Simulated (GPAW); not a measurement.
# C (Fd-3m) in GPAW: further runs

One crystal, C, is run at these levels: mBEEF, PBE, GLLB-SC, revPBE; tasks: equation of state, band structure.

All numbers are computed with GPAW 26.7.0; they aren't measurements. Logs are shortened: lines on timing, memory, paths and dates and some standing lists are left out, and cuts for length are marked. The log counts tension as positive stress, the text compression.

**Measured values to compare with.**

“Enhanced Electron Emission Performance and Air‐Surface Stability in ScO‐Terminated Diamond for Thermionic Energy Converters”, 2024, pmc:11600692 quotes, for a bulk crystal of C: band gap 5.47 eV.

How close the calculation comes is told below.

## 1. The crystal as given

The structure is cubic, space group Fd-3m (No. 227). The conventional cell has a = 3.567 Å, b = 3.567 Å, c = 3.567 Å, α = 90.00°, β = 90.00°, γ = 90.00°. C (site symmetry -43m) has 4 C at 1.54 Å as nearest neighbours.

This isn't the form of C at room conditions, which is graphite.

## 2. Equation of state, mBEEF

Input file run.py:

```python
import spglib
from ase import Atoms
from ase.eos import EquationOfState
from ase.io import Trajectory, read
from ase.units import GPa
from gpaw import GPAW, PW

atoms = read('C.cif')
cell, positions, numbers = spglib.find_primitive(
    (atoms.cell[:], atoms.get_scaled_positions(), atoms.numbers), symprec=1e-4)
atoms = Atoms(numbers, cell=cell, scaled_positions=positions, pbc=True)

traj = Trajectory('eos.traj', 'w')
volumes, energies = [], []
for x in [0.94, 0.96, 0.98, 1.0, 1.02, 1.04, 1.06]:
    a = atoms.copy()
    a.set_cell(atoms.cell * x**(1 / 3), scale_atoms=True)
    calc = GPAW(mode=PW(800),
                xc='mBEEF',
                kpts={'size': (10, 10, 10), 'gamma': True},
                occupations={'name': 'fermi-dirac', 'width': 0.05},
                nbands=11,
                convergence={'density': 1e-05, 'energy': 1e-05},
                maxiter=150,
                txt=f'eos-{x:.2f}.txt')
    a.calc = calc
    energies.append(a.get_potential_energy(force_consistent=True))
    volumes.append(a.get_volume())
    p = -a.get_stress()[:3].mean() / GPa
    calc.write(f'eos-{x:.2f}.gpw')
    traj.write(a)
    print(f'{x:.2f} {volumes[-1]:10.4f} A^3 {energies[-1]:14.6f} eV {p:9.3f} GPa', flush=True)

v0, e0, B = EquationOfState(volumes, energies, eos='birchmurnaghan').fit()
print(f'V0 = {v0:.4f} A^3, E0 = {e0:.6f} eV, B0 = {B / GPa:.2f} GPa')
```

Input file C.cif:

```cif
data_C
_cell_length_a 3.56674000
_cell_length_b 3.56674000
_cell_length_c 3.56674000
_cell_angle_alpha 90.00000000
_cell_angle_beta 90.00000000
_cell_angle_gamma 90.00000000
_space_group_name_H-M_alt 'Fd-3m'
_space_group_name_Hall 'F 4d 2 3 -1d'
_space_group_IT_number 227
loop_
_space_group_symop_operation_xyz
'x,y,z'
'-y+1/4,x+1/4,z+1/4'
'-x,-y+1/2,z+1/2'
'y+3/4,-x+1/4,z+3/4'
'x,-y,-z'
'-y+1/4,-x+3/4,-z+3/4'
'-x,y+1/2,-z+1/2'
'y+3/4,x+3/4,-z+1/4'
'z,x,y'
'z+1/4,-y+1/4,x+1/4'
'z+1/2,-x,-y+1/2'
'z+3/4,y+3/4,-x+1/4'
'-z,x,-y'
'-z+3/4,-y+1/4,-x+3/4'
'-z+1/2,-x,y+1/2'
'-z+1/4,y+3/4,x+3/4'
'y,z,x'
'x+1/4,z+1/4,-y+1/4'
'-y+1/2,z+1/2,-x'
'-x+1/4,z+3/4,y+3/4'
'-y,-z,x'
'-x+3/4,-z+3/4,-y+1/4'
'y+1/2,-z+1/2,-x'
'x+3/4,-z+1/4,y+3/4'
'-x+1/4,-y+1/4,-z+1/4'
'y,-x,-z'
'x+1/4,y+3/4,-z+3/4'
'-y+1/2,x,-z+1/2'
'-x+1/4,y+1/4,z+1/4'
'y,x+1/2,z+1/2'
'x+1/4,-y+3/4,z+3/4'
'-y+1/2,-x+1/2,z'
'-z+1/4,-x+1/4,-y+1/4'
'-z,y,-x'
'-z+3/4,x+1/4,y+3/4'
'-z+1/2,-y+1/2,x'
'z+1/4,-x+1/4,y+1/4'
'z+1/2,y,x+1/2'
'z+3/4,x+1/4,-y+3/4'
'z,-y+1/2,-x+1/2'
'-y+1/4,-z+1/4,-x+1/4'
[... 89 lines left out ...]
'-z+1/4,x+1/4,y+1/4'
'-z,-y+1/2,x+1/2'
'z+3/4,-x+1/4,y+3/4'
'z,y,x'
'z+1/4,x+1/4,-y+1/4'
'z+1/2,-y+1/2,-x'
'-y+3/4,-z+1/4,-x+3/4'
'-x+1/2,-z,y+1/2'
'y+1/4,-z+3/4,x+3/4'
'x+1/2,-z+1/2,-y'
'y+3/4,z+1/4,-x+3/4'
'x,z+1/2,y+1/2'
'-y+1/4,z+3/4,x+3/4'
'-x,z,-y'
'x+1/2,y+1/2,z'
'-y+3/4,x+3/4,z+1/4'
'-x+1/2,-y,z+1/2'
'y+1/4,-x+3/4,z+3/4'
'x+1/2,-y+1/2,-z'
'-y+3/4,-x+1/4,-z+3/4'
'-x+1/2,y,-z+1/2'
'y+1/4,x+1/4,-z+1/4'
'z+1/2,x+1/2,y'
'z+3/4,-y+3/4,x+1/4'
'z,-x+1/2,-y+1/2'
'z+1/4,y+1/4,-x+1/4'
'-z+1/2,x+1/2,-y'
'-z+1/4,-y+3/4,-x+3/4'
'-z,-x+1/2,y+1/2'
'-z+3/4,y+1/4,x+3/4'
'y+1/2,z+1/2,x'
'x+3/4,z+3/4,-y+1/4'
'-y,z,-x'
'-x+3/4,z+1/4,y+3/4'
'-y+1/2,-z+1/2,x'
'-x+1/4,-z+1/4,-y+1/4'
'y,-z,-x'
'x+1/4,-z+3/4,y+3/4'
'-x+3/4,-y+3/4,-z+1/4'
'y+1/2,-x+1/2,-z'
'x+3/4,y+1/4,-z+3/4'
'-y,x+1/2,-z+1/2'
'-x+3/4,y+3/4,z+1/4'
'y+1/2,x,z+1/2'
'x+3/4,-y+1/4,z+3/4'
'-y,-x,z'
'-z+3/4,-x+3/4,-y+1/4'
'-z+1/2,y+1/2,-x'
'-z+1/4,x+3/4,y+3/4'
'-z,-y,x'
'z+3/4,-x+3/4,y+1/4'
'z,y+1/2,x+1/2'
'z+1/4,x+3/4,-y+3/4'
'z+1/2,-y,-x+1/2'
'-y+3/4,-z+3/4,-x+1/4'
'-x+1/2,-z+1/2,y'
'y+1/4,-z+1/4,x+1/4'
'x+1/2,-z,-y+1/2'
'y+3/4,z+3/4,-x+1/4'
'x,z,y'
'-y+1/4,z+1/4,x+1/4'
'-x,z+1/2,-y+1/2'
loop_
_atom_site_label
_atom_site_type_symbol
_atom_site_symmetry_multiplicity
_atom_site_Wyckoff_symbol
_atom_site_fract_x
_atom_site_fract_y
_atom_site_fract_z
_atom_site_occupancy
C1 C 8 a 0.2500000000 0.2500000000 0.2500000000 1
```

Potentials or basis: GPAW PAW data sets (gpaw-data 1.2.1), pw.

On the command line:

```bash
> OMP_NUM_THREADS=1 python run.py
```

What it wrote:

```text
__  _  _
 | _ |_)|_||  |
 |__||  | ||/\| - 26.7.0

Input parameters:
  mode=PW(ecut=800.0),
  convergence={'density': 1e-05, 'energy': 1e-05},
  kpts=MonkhorstPack(size=(10, 10, 10), gamma=True),
  maxiter=150,
  nbands=11,
  occupations=Occupations(name='fermi-dirac', width=0.05),
  xc=XC(name='mBEEF')

Diagonalizing LCAO Hamiltonian
Converting LCAO to pw mode

          C
       C

Atoms  # Å, Bohr magnetons
|   | symbol |        x |        y |        z |    initial magnetic moments |
|---|--------|----------|----------|----------|-----------------------------|
| 0 |      C | 0.873482 | 0.873482 | 0.873482 | ( 0.0000,  0.0000,  0.0000) |
| 1 |      C | 0.000000 | 0.000000 | 0.000000 | ( 0.0000,  0.0000,  0.0000) |

Unit cell  # Å
| periodic |        x |        y |        z |  lengths |    angles |
|----------|----------|----------|----------|----------|-----------|
|      yes | 0.000000 | 1.746964 | 1.746964 | 2.470581 | 60.000000 |
|      yes | 1.746964 | 0.000000 | 1.746964 | 2.470581 | 60.000000 |
|      yes | 1.746964 | 1.746964 | 0.000000 | 2.470581 | 60.000000 |

Number of symmetries: 24
Symmetry operations  # r_c * U_cc + t_c -> r_c
|    | kind |            matrix            |
|----|------|------------------------------|
|  0 |  E   |  1, 0, 0,  0, 1, 0,  0, 0, 1 |
|  1 |  σ   |  1, 0, 0,  0, 0, 1,  0, 1, 0 |
|  2 |  σ   |  1, 0,-1,  0, 1,-1,  0, 0,-1 |
|  3 |  C3  |  1, 0,-1,  0, 0,-1,  0, 1,-1 |
|  4 |  C3  |  1,-1, 0,  0,-1, 1,  0,-1, 0 |
|  5 |  σ   |  1,-1, 0,  0,-1, 0,  0,-1, 1 |
|  6 |  σ   |  0, 1, 0,  1, 0, 0,  0, 0, 1 |
|  7 |  C3  |  0, 1, 0,  0, 0, 1,  1, 0, 0 |
|  8 |  C2  |  0, 1,-1,  1, 0,-1,  0, 0,-1 |
|  9 |  S4  |  0, 1,-1,  0, 0,-1,  1, 0,-1 |
| 10 |  C3  |  0, 0, 1,  1, 0, 0,  0, 1, 0 |
| 11 |  σ   |  0, 0, 1,  0, 1, 0,  1, 0, 0 |
| 12 |  S4  |  0, 0,-1,  1, 0,-1,  0, 1,-1 |
| 13 |  C3  |  0, 0,-1,  0, 1,-1,  1, 0,-1 |
| 14 |  S4  |  0,-1, 1,  1,-1, 0,  0,-1, 0 |
| 15 |  C2  |  0,-1, 1,  0,-1, 0,  1,-1, 0 |
| 16 |  C3  |  0,-1, 0,  1,-1, 0,  0,-1, 1 |
| 17 |  S4  |  0,-1, 0,  0,-1, 1,  1,-1, 0 |
| 18 |  S4  | -1, 1, 0, -1, 0, 1, -1, 0, 0 |
| 19 |  C3  | -1, 1, 0, -1, 0, 0, -1, 0, 1 |
| 20 |  C3  | -1, 0, 1, -1, 1, 0, -1, 0, 0 |
| 21 |  S4  | -1, 0, 1, -1, 0, 0, -1, 1, 0 |
| 22 |  σ   | -1, 0, 0, -1, 1, 0, -1, 0, 1 |
| 23 |  C2  | -1, 0, 0, -1, 0, 1, -1, 1, 0 |

BZ-sampling:
  Number of BZ points: 1000
  Number of IBZ points: 47

  Monkhorst-Pack size: [10, 10, 10]
  Monkhorst-Pack shift: [0.05, 0.05, 0.05]

K-points  # in reciprocal-cell coordinates
|     |                                coordinates |     weight |
|-----|--------------------------------------------|------------|
|   0 | (  0.00000000,   0.00000000,   0.00000000) | 0.00100000 |
|   1 | (  0.10000000,   0.10000000,   0.00000000) | 0.00600000 |
|   2 | (  0.10000000,   0.10000000,   0.10000000) | 0.00800000 |
|   3 | (  0.20000000,   0.10000000,   0.10000000) | 0.01200000 |
|   4 | (  0.20000000,   0.20000000,   0.00000000) | 0.00600000 |
|   5 | (  0.20000000,   0.20000000,   0.10000000) | 0.02400000 |
|   6 | (  0.20000000,   0.20000000,   0.20000000) | 0.00800000 |
|   7 | (  0.30000000,   0.20000000,   0.10000000) | 0.02400000 |
|   8 | (  0.30000000,   0.20000000,   0.20000000) | 0.02400000 |
|   9 | (  0.30000000,   0.30000000,   0.00000000) | 0.00600000 |
| ... |                                            |            |
|  46 | (  0.50000000,   0.50000000,   0.50000000) | 0.00400000 |

Plane wave coefficients: 568
Cutoff: 800.0 eV

Spin-components: 1 (collinear spins)
Bands:           11
Projectors:      10
Spin-degeneracy: 2
Datatype:        complex128

Parallelization:
  kpt:    1
  domain: 1
  band:   1

Density:
  Valence electrons: 8.0
  Components: 1
  Grid points: [18 18 18]
  Charge: 0.0  # |e|

Potential:
  Grid points: [18 18 18]

species:
  C:
    name:    Carbon
    Z:       6.0
    valence: 4
    core:    2
    charge:  0.0  # [|e|]
    compensation charges:
      type: gauss
      rc: 0.20  # [Å]
      lmax: 2
    cutoffs:
      filter: 1.14  # [Å]
      core: 1.14  # [Å]
    projectors
    | kind |    occ | energy [eV] | rcut [Å] |
    |------|--------|-------------|----------|
    |   2s |  2.000 |     -13.751 |    0.635 |
    |   2p |  2.000 |      -5.284 |    0.635 |
    |    s |        |      13.461 |    0.635 |
    |    p |        |      21.927 |    0.635 |
    |    d |        |       0.000 |    0.635 |

    Using partial waves for C as LCAO basis

Reference energy: -2055.256231  # eV

eigensolver:
  PPCG
  Converge bands: occupied
  niter=2

density mixing:
  MSR1-Mixer
  Pratt-step length: 0.05
  Maximum mixing coefficient: 0.75
  Old densities: 10
  SVD Regularization: 0.005
  Good broyden scale: 1.0
  Trust region scale: 1.0
  Backstep threshold: 4.0
  History deletion threshold: 6.0
  Fourier metric: weight=20.0, sigma=0.015

occupation numbers:
  Fermi-Dirac:
    width: 0.0500  # eV

poisson solver:
  ecut: 6400.0  # eV

xc functional:
  name: mBEEF with 2 nearest neighbor stencil

convergence criteria:
- Maximum integral of absolute [dens]ity change: 1e-05 electrons / valence electron
- Maximum [total energy] change in last 3 cyles: 1e-05 eV / valence electron
- Maximum integral of absolute [eigenst]ate change: 4e-08 eV^2 / valence electron
maximum number of iterations: 150

SCF iterations
|iter     | |      energy | eigst |  dens |
|---------|-|-------------|-------|-------|
|iter:   1| |  -33.307562 | +0.11 |       |
|iter:   2| |  -30.743620 | -1.28 | -0.81 |
|iter:   3| |  -30.929782 | -0.70 | -0.81 |
|iter:   4| |  -30.616465 | -1.51 | -0.84 |
|iter:   5| |  -30.625044 | -3.53 | -1.88 |
|iter:   6| |  -30.625114 | -5.32 | -3.09 |
|iter:   7| |  -30.625118c| -6.57 | -3.67 |
|iter:   8| |  -30.625118c| -8.21c| -4.27 |
|iter:   9| |  -30.625118c| -7.53c| -5.02c|

Converged in 9 steps
Energy contributions relative to reference atoms: (reference = -2055.256231)

Energy contributions:
  Kinetic:          19.913949
  Coulomb:         -17.377261
  Zero:              0.015525
  External:          0.000000
  Xc:              -33.177332
  Entropy:          -0.000000
  Spinorbit:         0.000000
  ----------------------------
  Free energy:     -30.625118
  Extrapolated:    -30.625118

dipole moment: (-8.788544, -8.788544, -8.788544)  # |e|*Ang

Fermi level: 15.069
Eigenvalues  # (at kpt = [0.000, 0.000, 0.000])
| band index |      eig [eV] | occ [0-2] |
|------------|---------------|-----------|
|          0 |       -10.536 |     2.000 |
|          1 |        12.664 |     2.000 |
|          2 |        12.664 |     2.000 |
|          3 |        12.664 |     2.000 |
|          4 |        18.896 |     0.000 |
|          5 |        18.896 |     0.000 |
|          6 |        18.896 |     0.000 |
|          7 |        28.153 |     0.000 |
|          8 |        33.882 |     0.000 |
|          9 |        40.438 |     0.000 |
|         10 |        41.339 |     0.000 |

Gap: 4.672 eV
Transition (v -> c):
  (s=0, k=0, n=3, [0.00, 0.00, 0.00]) -> (s=0, k=24, n=4, [0.40, 0.40, 0.00])
Direct/indirect transitions are different
Direct gap: 6.232 eV
Transition at: (s=0, k=0, n=3, [0.00, 0.00, 0.00])

Stress tensor  # eV/Ang^3
|         x |         y |         z |
|-----------|-----------|-----------|
| -0.147259 |  0.000000 |  0.000000 |
|  0.000000 | -0.147259 |  0.000000 |
|  0.000000 |  0.000000 | -0.147259 |

# Writing to eos-0.94.gpw (mode='')
```

Wall time 4.2 min (1 thread of Arm Neoverse V1, shared host); peak memory 0.26 GiB.

Results:

| Item | Value |
| --- | --- |
| Equilibrium volume | 5.60 Å³/atom (rough: see the caveat) |
| Bulk modulus | 461 GPa (rough) |

Energy against volume, from the lowest point:
| volume (Å³/atom) | energy (meV/atom) |
| --- | --- |
| 5.332 | 19.29 |
| 5.445 | 5.83 |
| 5.558 | 0.00 |
| 5.672 | 0.93 |
| 5.785 | 8.12 |
| 5.899 | 20.97 |
| 6.012 | 38.89 |

Caveat: the PAW data sets were made with another functional, which shifts forces and pressure a little.

[end of part 1 of 2]
